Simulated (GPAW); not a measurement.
# TiCo2 (Fd-3m) in GPAW: a series of runs

Runs on TiCo2. Level: PBEsol. Tasks: relaxation of cell and atoms.

All numbers are computed with GPAW 26.7.0; they aren't measurements. Logs are shortened: lines on timing, memory, paths and dates and some standing lists are left out, and cuts for length are marked. The log counts tension as positive stress, the text compression.

### Step 1. The crystal as given

Symmetry: Fd-3m, No. 227, cubic system. Conventional cell: a = 6.704 Å, b = 6.704 Å, c = 6.704 Å, α = 90.00°, β = 90.00°, γ = 90.00°. Co (site symmetry -3m) is surrounded by 6 Co at 2.37 Å. Ti (site symmetry -43m) has 12 Co at 2.78 Å and 4 Ti at 2.90 Å as nearest neighbours.

### Step 2. Relaxation of cell and atoms, PBEsol, collinear spin, ferromagnetic start

File run.py:

```python
from ase import Atoms
from ase.filters import FrechetCellFilter
from ase.io import write
from ase.optimize import BFGS
from gpaw import GPAW, PW, setup_paths

setup_paths.insert(0, '.')

atoms = Atoms(['Co', 'Co', 'Co', 'Co', 'Ti', 'Ti'],
              cell=[[0.0, 3.352, 3.352],
                    [3.352, 0.0, 3.352],
                    [3.352, 3.352, 0.0]],
              scaled_positions=[[0.125, 0.625, 0.125],
                                [0.125, 0.125, 0.625],
                                [0.625, 0.125, 0.125],
                                [0.125, 0.125, 0.125],
                                [0.75, 0.75, 0.75],
                                [0.5, 0.5, 0.5]],
              pbc=True)
atoms.set_initial_magnetic_moments([2.0, 2.0, 2.0, 2.0, 1.0, 1.0])

calc = GPAW(mode=PW(600),
            xc='PBEsol',
            kpts={'size': (5, 5, 5), 'gamma': True},
            occupations={'name': 'fermi-dirac', 'width': 0.05},
            nbands=57,
            convergence={'density': 1e-05, 'forces': 0.0001},
            maxiter=150,
            txt='gpaw.txt')
atoms.calc = calc
opt = BFGS(FrechetCellFilter(atoms), trajectory='relax.traj', logfile='-')
done = opt.run(fmax=0.02, steps=60)
calc.write('gs.gpw')
write('result.traj', atoms)
print('Converged:', done)
print('Cell:', atoms.cell.cellpar().round(4))
print('Volume:', round(atoms.get_volume(), 4))
print(atoms.get_scaled_positions().round(5))
```

Potentials or basis: PAW data sets generated in the run's folder for this functional, pw.

Started as:

```console
> gpaw-setup -f PBEsol Co Ti
> OMP_NUM_THREADS=1 python run.py
```

gpaw.txt:

```text
__  _  _
 | _ |_)|_||  |
 |__||  | ||/\| - 26.7.0

Input parameters:
  mode=PW(ecut=600.0),
  convergence={'density': 1e-05, 'forces': 0.0001},
  kpts=MonkhorstPack(size=(5, 5, 5), gamma=True),
  maxiter=150,
  nbands=57,
  occupations=Occupations(name='fermi-dirac', width=0.05),
  xc=XC(name='PBEsol')

Diagonalizing LCAO Hamiltonian
Converting LCAO to pw mode

                    Ti

               Ti
        Co
           Co
            Co
       Co

Atoms  # Å, Bohr magnetons
|   | symbol |        x |        y |        z |    initial magnetic moments |
|---|--------|----------|----------|----------|-----------------------------|
| 0 |     Co | 2.514000 | 0.838000 | 2.514000 | ( 0.0000,  0.0000,  2.0000) |
| 1 |     Co | 2.514000 | 2.514000 | 0.838000 | ( 0.0000,  0.0000,  2.0000) |
| 2 |     Co | 0.838000 | 2.514000 | 2.514000 | ( 0.0000,  0.0000,  2.0000) |
| 3 |     Co | 0.838000 | 0.838000 | 0.838000 | ( 0.0000,  0.0000,  2.0000) |
| 4 |     Ti | 5.028000 | 5.028000 | 5.028000 | ( 0.0000,  0.0000,  1.0000) |
| 5 |     Ti | 3.352000 | 3.352000 | 3.352000 | ( 0.0000,  0.0000,  1.0000) |

Unit cell  # Å
| periodic |        x |        y |        z |  lengths |    angles |
|----------|----------|----------|----------|----------|-----------|
|      yes | 0.000000 | 3.352000 | 3.352000 | 4.740444 | 60.000000 |
|      yes | 3.352000 | 0.000000 | 3.352000 | 4.740444 | 60.000000 |
|      yes | 3.352000 | 3.352000 | 0.000000 | 4.740444 | 60.000000 |

Number of symmetries: 24
Symmetry operations  # r_c * U_cc + t_c -> r_c
|    | kind |            matrix            |
|----|------|------------------------------|
|  0 |  E   |  1, 0, 0,  0, 1, 0,  0, 0, 1 |
|  1 |  σ   |  1, 0, 0,  0, 0, 1,  0, 1, 0 |
|  2 |  σ   |  1, 0,-1,  0, 1,-1,  0, 0,-1 |
|  3 |  C3  |  1, 0,-1,  0, 0,-1,  0, 1,-1 |
|  4 |  C3  |  1,-1, 0,  0,-1, 1,  0,-1, 0 |
|  5 |  σ   |  1,-1, 0,  0,-1, 0,  0,-1, 1 |
|  6 |  σ   |  0, 1, 0,  1, 0, 0,  0, 0, 1 |
|  7 |  C3  |  0, 1, 0,  0, 0, 1,  1, 0, 0 |
|  8 |  C2  |  0, 1,-1,  1, 0,-1,  0, 0,-1 |
|  9 |  S4  |  0, 1,-1,  0, 0,-1,  1, 0,-1 |
| 10 |  C3  |  0, 0, 1,  1, 0, 0,  0, 1, 0 |
| 11 |  σ   |  0, 0, 1,  0, 1, 0,  1, 0, 0 |
| 12 |  S4  |  0, 0,-1,  1, 0,-1,  0, 1,-1 |
| 13 |  C3  |  0, 0,-1,  0, 1,-1,  1, 0,-1 |
[... 251 lines left out ...]
Atoms  # Å, Bohr magnetons
|   | symbol |        x |        y |        z |    initial magnetic moments |
|---|--------|----------|----------|----------|-----------------------------|
| 0 |     Co | 2.508705 | 0.836236 | 2.508705 | ( 0.0000,  0.0000,  0.7896) |
| 1 |     Co | 2.508705 | 2.508705 | 0.836236 | ( 0.0000,  0.0000,  0.7896) |
| 2 |     Co | 0.836236 | 2.508705 | 2.508705 | ( 0.0000,  0.0000,  0.7896) |
| 3 |     Co | 0.836236 | 0.836236 | 0.836236 | ( 0.0000,  0.0000,  0.7896) |
| 4 |     Ti | 5.017411 | 5.017411 | 5.017411 | ( 0.0000,  0.0000, -0.2533) |
| 5 |     Ti | 3.344941 | 3.344941 | 3.344941 | ( 0.0000,  0.0000, -0.2533) |

Unit cell  # Å
| periodic |         x |         y |         z |  lengths |    angles |
|----------|-----------|-----------|-----------|----------|-----------|
|      yes | -0.000000 |  3.344941 |  3.344941 | 4.730461 | 60.000000 |
|      yes |  3.344941 | -0.000000 |  3.344941 | 4.730461 | 60.000000 |
|      yes |  3.344941 |  3.344941 | -0.000000 | 4.730461 | 60.000000 |

Number of symmetries: 24
Symmetry operations  # r_c * U_cc + t_c -> r_c
|    | kind |            matrix            |
|----|------|------------------------------|
|  0 |  E   |  1, 0, 0,  0, 1, 0,  0, 0, 1 |
|  1 |  σ   |  1, 0, 0,  0, 0, 1,  0, 1, 0 |
|  2 |  σ   |  1, 0,-1,  0, 1,-1,  0, 0,-1 |
|  3 |  C3  |  1, 0,-1,  0, 0,-1,  0, 1,-1 |
|  4 |  C3  |  1,-1, 0,  0,-1, 1,  0,-1, 0 |
|  5 |  σ   |  1,-1, 0,  0,-1, 0,  0,-1, 1 |
|  6 |  σ   |  0, 1, 0,  1, 0, 0,  0, 0, 1 |
|  7 |  C3  |  0, 1, 0,  0, 0, 1,  1, 0, 0 |
|  8 |  C2  |  0, 1,-1,  1, 0,-1,  0, 0,-1 |
|  9 |  S4  |  0, 1,-1,  0, 0,-1,  1, 0,-1 |
| 10 |  C3  |  0, 0, 1,  1, 0, 0,  0, 1, 0 |
| 11 |  σ   |  0, 0, 1,  0, 1, 0,  1, 0, 0 |
| 12 |  S4  |  0, 0,-1,  1, 0,-1,  0, 1,-1 |
| 13 |  C3  |  0, 0,-1,  0, 1,-1,  1, 0,-1 |
[... 214 lines left out ...]
|         37 |        11.259 |     0.000 |        11.323 |     0.000 |
|         38 |        12.678 |     0.000 |        12.553 |     0.000 |
|        ... |               |           |               |           |
|         56 |        29.752 |     0.000 |        29.734 |     0.000 |

No gap
No difference between direct/indirect transitions

Stress tensor  # eV/Ang^3
|        x |         y |         z |
|----------|-----------|-----------|
| 0.063996 |  0.000000 |  0.000000 |
| 0.000000 |  0.063996 | -0.000000 |
| 0.000000 | -0.000000 |  0.063996 |

Forces  # eV/Ang
|        x |        y |        z |
|----------|----------|----------|
|  0.00001 | -0.00001 |  0.00001 |  # Co   0
|  0.00001 |  0.00001 | -0.00001 |  # Co   1
| -0.00001 |  0.00001 |  0.00001 |  # Co   2
| -0.00001 | -0.00001 | -0.00001 |  # Co   3
| -0.00000 | -0.00000 | -0.00000 |  # Ti   4
|  0.00000 |  0.00000 |  0.00000 |  # Ti   5
[... 11 lines left out ...]
Atoms  # Å, Bohr magnetons
|   | symbol |        x |        y |        z |    initial magnetic moments |
|---|--------|----------|----------|----------|-----------------------------|
| 0 |     Co | 2.460673 | 0.820223 | 2.460673 | ( 0.0000,  0.0000,  0.7697) |
| 1 |     Co | 2.460673 | 2.460673 | 0.820223 | ( 0.0000,  0.0000,  0.7697) |
| 2 |     Co | 0.820223 | 2.460673 | 2.460673 | ( 0.0000,  0.0000,  0.7697) |
| 3 |     Co | 0.820223 | 0.820223 | 0.820223 | ( 0.0000,  0.0000,  0.7697) |
| 4 |     Ti | 4.921345 | 4.921345 | 4.921345 | ( 0.0000,  0.0000, -0.2440) |
| 5 |     Ti | 3.280897 | 3.280897 | 3.280897 | ( 0.0000,  0.0000, -0.2440) |

Unit cell  # Å
| periodic |        x |         y |        z |  lengths |    angles |
|----------|----------|-----------|----------|----------|-----------|
|      yes | 0.000000 |  3.280897 | 3.280897 | 4.639888 | 60.000000 |
|      yes | 3.280897 | -0.000000 | 3.280897 | 4.639888 | 60.000000 |
|      yes | 3.280897 |  3.280897 | 0.000000 | 4.639888 | 60.000000 |

Number of symmetries: 24
Symmetry operations  # r_c * U_cc + t_c -> r_c
|    | kind |            matrix            |
|----|------|------------------------------|
|  0 |  E   |  1, 0, 0,  0, 1, 0,  0, 0, 1 |
|  1 |  σ   |  1, 0, 0,  0, 0, 1,  0, 1, 0 |
|  2 |  σ   |  1, 0,-1,  0, 1,-1,  0, 0,-1 |
|  3 |  C3  |  1, 0,-1,  0, 0,-1,  0, 1,-1 |
|  4 |  C3  |  1,-1, 0,  0,-1, 1,  0,-1, 0 |
|  5 |  σ   |  1,-1, 0,  0,-1, 0,  0,-1, 1 |
|  6 |  σ   |  0, 1, 0,  1, 0, 0,  0, 0, 1 |
|  7 |  C3  |  0, 1, 0,  0, 0, 1,  1, 0, 0 |
|  8 |  C2  |  0, 1,-1,  1, 0,-1,  0, 0,-1 |
|  9 |  S4  |  0, 1,-1,  0, 0,-1,  1, 0,-1 |
| 10 |  C3  |  0, 0, 1,  1, 0, 0,  0, 1, 0 |
| 11 |  σ   |  0, 0, 1,  0, 1, 0,  1, 0, 0 |
| 12 |  S4  |  0, 0,-1,  1, 0,-1,  0, 1,-1 |
| 13 |  C3  |  0, 0,-1,  0, 1,-1,  1, 0,-1 |
[... 224 lines left out ...]
|         37 |        12.184 |     0.000 |        12.184 |     0.000 |
|         38 |        13.595 |     0.000 |        13.595 |     0.000 |
|        ... |               |           |               |           |
|         56 |        31.365 |     0.000 |        31.365 |     0.000 |

No gap
No difference between direct/indirect transitions

Stress tensor  # eV/Ang^3
|         x |         y |         z |
|-----------|-----------|-----------|
|  0.003711 |  0.000000 | -0.000000 |
|  0.000000 |  0.003711 | -0.000000 |
| -0.000000 | -0.000000 |  0.003711 |

Forces  # eV/Ang
|        x |        y |        z |
|----------|----------|----------|
| -0.00005 |  0.00005 | -0.00005 |  # Co   0
| -0.00005 | -0.00005 |  0.00005 |  # Co   1
|  0.00005 | -0.00005 | -0.00005 |  # Co   2
|  0.00005 |  0.00005 |  0.00005 |  # Co   3
|  0.00000 |  0.00000 |  0.00000 |  # Ti   4
| -0.00000 | -0.00000 | -0.00000 |  # Ti   5
[... 11 lines left out ...]
Atoms  # Å, Bohr magnetons
|   | symbol |        x |        y |        z |    initial magnetic moments |
|---|--------|----------|----------|----------|-----------------------------|
| 0 |     Co | 2.457920 | 0.819306 | 2.457920 | ( 0.0000,  0.0000, -0.0000) |
| 1 |     Co | 2.457920 | 2.457920 | 0.819306 | ( 0.0000,  0.0000, -0.0000) |
| 2 |     Co | 0.819306 | 2.457920 | 2.457920 | ( 0.0000,  0.0000, -0.0000) |
| 3 |     Co | 0.819306 | 0.819306 | 0.819306 | ( 0.0000,  0.0000, -0.0000) |
| 4 |     Ti | 4.915840 | 4.915840 | 4.915840 | ( 0.0000,  0.0000, -0.0000) |
| 5 |     Ti | 3.277227 | 3.277227 | 3.277227 | ( 0.0000,  0.0000, -0.0000) |

Unit cell  # Å
| periodic |        x |         y |        z |  lengths |    angles |
|----------|----------|-----------|----------|----------|-----------|
|      yes | 0.000000 |  3.277227 | 3.277227 | 4.634699 | 60.000000 |
|      yes | 3.277227 | -0.000000 | 3.277227 | 4.634699 | 60.000000 |
|      yes | 3.277227 |  3.277227 | 0.000000 | 4.634699 | 60.000000 |

Number of symmetries: 24
Symmetry operations  # r_c * U_cc + t_c -> r_c
|    | kind |            matrix            |
|----|------|------------------------------|
|  0 |  E   |  1, 0, 0,  0, 1, 0,  0, 0, 1 |
|  1 |  σ   |  1, 0, 0,  0, 0, 1,  0, 1, 0 |
|  2 |  σ   |  1, 0,-1,  0, 1,-1,  0, 0,-1 |
|  3 |  C3  |  1, 0,-1,  0, 0,-1,  0, 1,-1 |
|  4 |  C3  |  1,-1, 0,  0,-1, 1,  0,-1, 0 |
|  5 |  σ   |  1,-1, 0,  0,-1, 0,  0,-1, 1 |
|  6 |  σ   |  0, 1, 0,  1, 0, 0,  0, 0, 1 |
|  7 |  C3  |  0, 1, 0,  0, 0, 1,  1, 0, 0 |
|  8 |  C2  |  0, 1,-1,  1, 0,-1,  0, 0,-1 |
|  9 |  S4  |  0, 1,-1,  0, 0,-1,  1, 0,-1 |
| 10 |  C3  |  0, 0, 1,  1, 0, 0,  0, 1, 0 |
| 11 |  σ   |  0, 0, 1,  0, 1, 0,  1, 0, 0 |
| 12 |  S4  |  0, 0,-1,  1, 0,-1,  0, 1,-1 |
| 13 |  C3  |  0, 0,-1,  0, 1,-1,  1, 0,-1 |
[... 208 lines left out ...]
|         37 |        12.238 |     0.000 |        12.238 |     0.000 |
|         38 |        13.655 |     0.000 |        13.655 |     0.000 |
|        ... |               |           |               |           |
|         56 |        31.461 |     0.000 |        31.461 |     0.000 |

No gap
No difference between direct/indirect transitions

Stress tensor  # eV/Ang^3
|         x |         y |         z |
|-----------|-----------|-----------|
| -0.001254 | -0.000000 |  0.000000 |
| -0.000000 | -0.001254 |  0.000000 |
|  0.000000 |  0.000000 | -0.001254 |

Forces  # eV/Ang
|        x |        y |        z |
|----------|----------|----------|
| -0.00001 |  0.00001 | -0.00001 |  # Co   0
| -0.00001 | -0.00001 |  0.00001 |  # Co   1
|  0.00001 | -0.00001 | -0.00001 |  # Co   2
|  0.00001 |  0.00001 |  0.00001 |  # Co   3
| -0.00000 |  0.00000 |  0.00000 |  # Ti   4
| -0.00000 | -0.00000 |  0.00000 |  # Ti   5

# Writing to gs.gpw (mode='')
```

It took 7.5 min on 1 thread of Arm Neoverse V2, shared host; peak memory 0.3 GiB.

What came out:

```
Free energy                            : -52.3195 eV
Relaxed volume                         : 11.73 Å³/atom
Relaxed cell                           : a = 4.635 Å, b = 4.635 Å, c = 4.635 Å, α = 60.00°, β = 60.00°, γ = 60.00°
Space group after relaxing (to 0.05 Å) : Fd-3m (No. 227)
Energy gained by relaxing              : 28.1 meV/atom
Ionic steps                            : 4
Pressure after relaxing                : 0.2 GPa
Band gap on the k mesh                 : none (metal or under the smearing width)
Net moment                             : 0.00 μB per cell
```

Step by step:
| step | energy change (eV) | largest force (eV/Å) | pressure (GPa) | volume (Å³) |
| --- | --- | --- | --- | --- |
| 1 | 0.0000 | 0.0000 | -11.30 | 75.33 |
| 2 | -0.0292 | 0.0000 | -10.25 | 74.85 |
| 3 | -0.1691 | 0.0001 | -0.59 | 70.63 |
| 4 | -0.1684 | 0.0000 | 0.20 | 70.40 |

Final structure:
```
Co Ti
1.0
     0.00000    3.27723    3.27723
     3.27723    0.00000    3.27723
     3.27723    3.27723    0.00000
Co Ti
4 2
Direct
  0.12500 0.62500 0.12500
  0.12500 0.12500 0.62500
  0.62500 0.12500 0.12500
  0.12500 0.12500 0.12500
  0.75000 0.75000 0.75000
  0.50000 0.50000 0.50000
```

Levels at points of the mesh, in eV from the Fermi level:
Spin up:
```tsv
k point	band 27	band 28	band 29	band 30	band 31	band 32	band 33	band 34
(0.00, 0.00, 0.00)	-0.64	-0.64	-0.56	-0.56	-0.56	0.87	0.87	0.87
```
Spin down:
| k point | band 27 | band 28 | band 29 | band 30 | band 31 | band 32 | band 33 | band 34 |
| --- | --- | --- | --- | --- | --- | --- | --- | --- |
| (0.00, 0.00, 0.00) | -0.64 | -0.64 | -0.56 | -0.56 | -0.56 | 0.87 | 0.87 | 0.87 |

Caveat: each step starts from the last one's moments, so a moment once lost doesn't come back; the starting moments collapsed, and a magnetic state may lie lower; the real-space grid changes only in steps as the cell moves.

### Step 3. Relaxation of cell and atoms, PBEsol, collinear spin, ferromagnetic start, target pressure 2 GPa, at which the enthalpy is minimised

run.py: that of step 2 with these lines changed.

```diff
@@ -4,2 +4,3 @@
 from ase.optimize import BFGS
+from ase.units import GPa
 from gpaw import GPAW, PW, setup_paths
@@ -30,3 +31,3 @@
 atoms.calc = calc
-opt = BFGS(FrechetCellFilter(atoms), trajectory='relax.traj', logfile='-')
+opt = BFGS(FrechetCellFilter(atoms, scalar_pressure=2 * GPa), trajectory='relax.traj', logfile='-')
 done = opt.run(fmax=0.02, steps=60)
```

Potentials or basis: PAW data sets generated in the run's folder for this functional, pw.

Started as:

```console
> gpaw-setup -f PBEsol Co Ti
> OMP_NUM_THREADS=1 python run.py
```

Run time: 6 min. Hardware: 1 thread of Arm Neoverse V2, shared host; peak memory 0.29 GiB.

The run converged. Its results:

- Free energy: -52.3114 eV
- Relaxed volume: 11.65 Å³/atom
- Relaxed cell: a = 4.624 Å, b = 4.624 Å, c = 4.624 Å, α = 60.00°, β = 60.00°, γ = 60.00°
- Space group after relaxing (to 0.05 Å): Fd-3m (No. 227)
- Energy change on relaxing (the enthalpy is what falls): -26.8 meV/atom
- Ionic steps: 3
- Pressure after relaxing: 1.9 GPa
- Band gap on the k mesh: none (metal or under the smearing width)
- Net moment: 0.00 μB per cell

Step by step:
```
step  energy change (eV)  largest force (eV/Å)  pressure (GPa)  volume (Å³)
   1              0.0000                0.0000          -11.30        75.33
   2             -0.0340                0.0000          -10.06        74.77
   3             -0.1607                0.0001            1.88        69.90
```

Final structure:
```cif
data_structure
_symmetry_space_group_name_H-M 'P 1'
_symmetry_Int_Tables_number 1
_cell_length_a 4.6238
_cell_length_b 4.6238
_cell_length_c 4.6238
_cell_angle_alpha 60.000
_cell_angle_beta 60.000
_cell_angle_gamma 60.000
_cell_volume 69.90
loop_
_atom_site_label
_atom_site_type_symbol
_atom_site_fract_x
_atom_site_fract_y
_atom_site_fract_z
_atom_site_occupancy
Co1 Co 0.12500 0.62500 0.12500 1
Co2 Co 0.12500 0.12500 0.62500 1
Co3 Co 0.62500 0.12500 0.12500 1
Co4 Co 0.12500 0.12500 0.12500 1
Ti1 Ti 0.75000 0.75000 0.75000 1
Ti2 Ti 0.50000 0.50000 0.50000 1
```

Levels at points of the mesh, in eV from the Fermi level:
Spin up:
```tsv
k point	band 28	band 29	band 30	band 31	band 32	band 33
(0.00, 0.00, 0.00)	-0.65	-0.57	-0.57	-0.57	0.88	0.88
```
Spin down:
```tsv
k point	band 26	band 27	band 28	band 29	band 30	band 31	band 32	band 33	band 34	band 35
(0.00, 0.00, 0.00)	-0.79	-0.65	-0.65	-0.57	-0.57	-0.57	0.88	0.88	0.88	1.07
```

Caveat: each step starts from the last one's moments, so a moment once lost doesn't come back; the starting moments collapsed, and a magnetic state may lie lower; the real-space grid changes only in steps as the cell moves.
